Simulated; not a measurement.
A film clamped to a substrate in CsI

Method: DFT r2SCAN, scalar-relativistic, plane waves, PAW. Cutoff 500 eV, Γ-centred 6×6×6 k-points, Gaussian smearing of 0.05 eV. Spin–orbit coupling is left out, which matters for the heavy elements here. No spin polarisation. Energies are free energies at this smearing, counted from the undisturbed cell; pressure is positive in compression.

Zero of the scan (as given, not relaxed at this level; it stands at 0.4 GPa):

```yaml
crystal:
  lattice:
    - [4.56670, 0.00000, 0.00000]
    - [0.00000, 4.56670, 0.00000]
    - [0.00000, 0.00000, 4.56670]
  atoms:
    - { symbol: Cs, position: [0.00000, 0.00000, 0.00000] }
    - { symbol: I, position: [0.50000, 0.50000, 0.50000] }
```

The cell (2 atoms, V0 = 95.24 Å³) is strained by p along both x and y and by q along z, fractional coordinates fixed. τp = (1/V0) ∂E/∂p = (σxx + σyy)(1 + p)(1 + q) and τq = (1/V0) ∂E/∂q = σzz(1 + p)², with tension positive.

| p | q | ΔE (meV/atom) | τp (GPa) | τq (GPa) |
| --- | --- | --- | --- | --- |
| 0.000 | 0.000 | 0.00 | -0.76 | -0.38 |
| -0.025 | 0.000 | 12.34 | -2.62 | -0.82 |
| 0.025 | 0.000 | 0.30 | 0.79 | -0.06 |
| 0.000 | -0.025 | 5.36 | -1.16 | -1.08 |
| 0.000 | 0.025 | -0.45 | -0.41 | 0.25 |

Get the second derivatives of the energy density.

Central differences give A = ∂τp/∂p = 68 GPa (C11 + C22 + 2 C12), C = ∂τq/∂q = 26.5 GPa (C33) and the cross term B = ∂τq/∂p = 15.2 GPa (C13 + C23); ∂τp/∂q = 15.1 GPa must equal B, and any difference shows higher-order terms. The ions are clamped. In a cubic crystal C11 = C = 26.5, C12 = B/2 = 7.6 GPa and A should be 2(C11 + C12) = 68 GPa; the bulk modulus is (C11 + 2 C12)/3 = 13.9 GPa.

A film of this crystal grows with z along the normal on a substrate that imposes p. How does its thickness respond, and what does the misfit cost?

Count p and q from the stress-free cell. A free surface needs τq = 0, so q = −(B/C) p = -0.58 p. The energy density left is (A − B²/C) p²/2 = M p², with the biaxial modulus M = 29.7 GPa; a misfit of 1 % costs 0.88 meV/atom, against 1.01 meV/atom if the thickness were held.

At p = 0.050 the energies along q are 18.0 (q = -0.050), 12.1 (q = -0.025), 11.0 (q = 0.000), 14.2 (q = 0.025), 21.1 (q = 0.050) meV/atom.

Does the linear rule hold at this misfit?

A parabola through the lowest point and its neighbours has its minimum at q = -0.006, 10.9 meV/atom. With the stress left in the starting cell, τp0 and τq0, linear elasticity gives q = −(τq0 + Bp)/C = -0.015 and E = V0(τp0 p + τq0 q + Ap²/2 + Bpq + Cq²/2)/N = 13.3 meV/atom. The energies differ by more than a tenth, so the quadratic law fails here: the gap holds the anharmonic part, with some error from the wide steps. Cubic terms also shift the vertex of so wide a parabola.

Cost: 25 of the runs behind this (r2SCAN single point; inputs of 2 atoms) took 4 to 13 s of wall time each (median 8.7 s), on one thread of Arm Neoverse V1 or Arm Neoverse V2. Launch command: `dft run input.yaml --threads 1 --pin off --max-ram 2560MiB --backend cpu --events-out ev --progress --plain --runs-dir out`. The hosts were shared with other jobs. The program was a development build.
